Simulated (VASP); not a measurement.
CaF2, 3 atoms in the cell. The structure is tetragonal, space group P4/mmm (No. 123). Conventional cell: a = 3.750 Å, b = 3.750 Å, c = 3.023 Å, α = 90.00°, β = 90.00°, γ = 90.00°. Around Ca (site symmetry 4/mmm) lie 8 F at 2.41 Å. Around F (site symmetry mmm) lie 4 Ca at 2.41 Å and 4 F at 2.65 Å. The cell comes from a database or a generator and needn't be the stable form of this composition.

```yaml
Program: VASP 6.6.1
Task: relaxation of cell and atoms
Functional: SCAN
Potentials_or_basis: VASP PAW PBE potentials, release 64 (Ca_sv, F)
Cutoff: 600 eV
k_mesh: 7 × 7 × 9
Occupations: gaussian, width 0.05 eV
Spin: no spin polarisation
Further_INCAR_settings: ALGO = Normal; EDIFF = 1e-06; IBRION = 2; EDIFFG = -0.005; NSW = 60; ISIF = 3
```

Potentials or basis: VASP PAW PBE potentials, release 64 (Ca_sv, F).

The run is started by

```sh
$ cat potpaw_PBE.64/Ca_sv/POTCAR potpaw_PBE.64/F/POTCAR > POTCAR
$ mpirun -np 1 vasp_std > vasp.out
```

Hardware: 1 thread of Intel(R) Xeon(R) Platinum 8488C (Sapphire Rapids), with other jobs on the host.

**Question.** How long does it take, and how much memory?

**Answer.** Run time: 5.9 min on 1 thread of Intel(R) Xeon(R) Platinum 8488C (Sapphire Rapids), on a shared host, peak memory 0.2 GiB. Counts: scf iterations 68, k points 50, ion steps 5.
